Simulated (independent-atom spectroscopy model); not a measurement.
**KSnSb: photoelectron survey**

Material: KSnSb, density 4.311 g/cm³ (from a cell in the Crystallography Open Database). Simulated survey. Each area is atoms × Dirac-Hartree-Slater cross section × dipole angular factor (unpolarised light) × TPP-2M mean free path, with flat transmission and tabulated elemental binding energies, so there are no chemical shifts. The TPP-2M gap parameter is set to 0, which shortens the paths if the solid is an insulator. Listed are full shells bound by more than 14 eV, with kinetic energy above 150 eV and area above 1 % of the strongest (a doublet is listed only if both partners pass the cuts on binding and kinetic energy, and then whole if its stronger partner passes 1 %); Auger lines and the 2s levels of N, O and F are left out, and shallow levels are bands in real solids.

Input settings:

```yaml
task: "xps"
elements: ["K", "Sn", "Sb"]
counts: [1, 1, 1]
density: 4.311   # g/cm^3
photon_energy: 1253.6   # eV
source_analyser_angle: 45   # deg
valence_electrons: 10
tpp_gap_parameter: 0.0   # eV
```

Conditions: photon energy 1253.6 eV, 45° between source and analyser.

```
binding energy (eV)  assignment  relative intensity
               18.3        K 3p                 3.3
               23.9    Sn 4d5/2                14.0
               24.9    Sn 4d3/2                 9.7
               32.1    Sb 4d5/2                16.1
               33.3    Sb 4d3/2                11.1
               34.8        K 3s                 2.1
               83.6       Sn 4p                18.7
               95.6       Sb 4p                20.0
              137.1       Sn 4s                 5.1
              153.2       Sb 4s                 5.3
              294.6     K 2p3/2                20.2
              297.3     K 2p1/2                10.3
              378.6        K 2s                12.8
              484.9    Sn 3d5/2                94.5
              493.2    Sn 3d3/2                64.6
              528.2    Sb 3d5/2               100.0
              537.5    Sb 3d3/2                68.3
              714.6    Sn 3p3/2                37.3
              756.5    Sn 3p1/2                16.8
              766.4    Sb 3p3/2                36.2
              812.7    Sb 3p1/2                16.0
              884.7       Sn 3s                 9.0
              940.0       Sb 3s                 8.2
```

Question: How do the shares of the listed intensity compare with the atomic fractions?

Answer: Sb: 46.9 % of the intensity, 33.3 % of the atoms; Sn: 45.0 % of the intensity, 33.3 % of the atoms; K: 8.1 % of the intensity, 33.3 % of the atoms. Subshell cross sections and mean free paths differ from peak to peak.
